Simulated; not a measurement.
Predict the output of the script below (unnamed code through its Python package).

`run_restart.py`:
```python
"""Two stages for LuAs: converge the density, then read it back for bands."""

import argparse
import logging
import sys

import dft as az

logging.basicConfig(stream=sys.stdout, format="%(levelname)s %(message)s")
logger = logging.getLogger("luas")
logger.setLevel(logging.INFO)

cell = (
    az.Lattice.of([0.0, 2.838191, 2.838191], [2.838191, 0.0, 2.838191], [2.838191, 2.838191, 0.0])
    .atom("Lu", [0.5, 0.5, 0.5])
    .atom("As", [0.0, 0.0, 0.0])
)

parser = argparse.ArgumentParser()
parser.add_argument("stage", choices=["scf", "bands"])
stage = parser.parse_args().stage
setup = (
    cell.calculation()
    .occupations("fermi_dirac")
    .functional(az.Functional.PBE)
    .kpoints(7)
    .basis(470)
    .pseudopotentials("paw")
)
if stage == "scf":
    rep = setup.checkpoint(write="luas.run").run().report
    logger.info(f"F = {rep['free_energy_ev']:.5f} eV after {rep['n_iterations']} iterations, saved")
else:
    points = {"K": (0.375, 0.375, 0.75), "G": (0.0, 0.0, 0.0), "L": (0.5, 0.5, 0.5), "W": (0.5, 0.25, 0.75), "X": (0.5, 0.0, 0.5)}
    done = setup.checkpoint(read="luas.run", post_process_only=True).band_structure(list(points.values()), intervals=1).run()
    bands = done.band_structure()
    for label, levels in zip(points, bands.channels[0].eigenvalues_ev - bands.fermi_energy_ev):
        print(f"{label:3s}", " ".join(f"{e:7.3f}" for e in levels if abs(e) < 6))
```

`python run_restart.py scf` gives:
```text
INFO F = -19591.43481 eV after 6 iterations, saved
```

Running `python run_restart.py bands` prints:
```text
K    -4.781  -4.756  -4.743  -4.737  -4.729  -4.729  -4.722  -3.104  -2.980  -1.463   1.373   4.389   4.561   4.983
G    -4.796  -4.796  -4.796  -4.760  -4.715  -4.715  -4.715   0.714   0.714   0.714   1.616   1.616   1.616   2.508
L    -4.992  -4.748  -4.748  -4.744  -4.725  -4.725  -4.714  -4.703  -2.021  -2.021   3.839   4.282   4.282   4.318
W    -4.776  -4.753  -4.753  -4.734  -4.734  -4.728  -4.714  -2.692  -2.692  -2.625   3.136   3.136   3.441   5.191
X    -4.778  -4.778  -4.744  -4.733  -4.731  -4.731  -4.728  -3.209  -0.783  -0.783  -0.418   2.967   3.682   5.181
```

Caveats:
- Total energies depend on the potentials; only differences at equal settings carry meaning. A total without «per atom» is that of the cell as typed.
- The computed bands are complete only to about 2.5 eV above the Fermi level.
- For a metal this k-point mesh is coarse: on a finer one energies can move by several to tens of meV an atom and pressures by half a GPa or more, differences at one mesh by less.
- The structure comes from a database of computed cells and needn't be a stable or known phase.
- Gaps and levels are Kohn-Sham values on a finite set of k-points, without spin-orbit coupling.
- Finished in 3.3 s on 1 thread of Arm Neoverse V2, on a shared host, peak memory 0.37 GiB.

(Lines on the test bed's own set-up are left out of the output.)
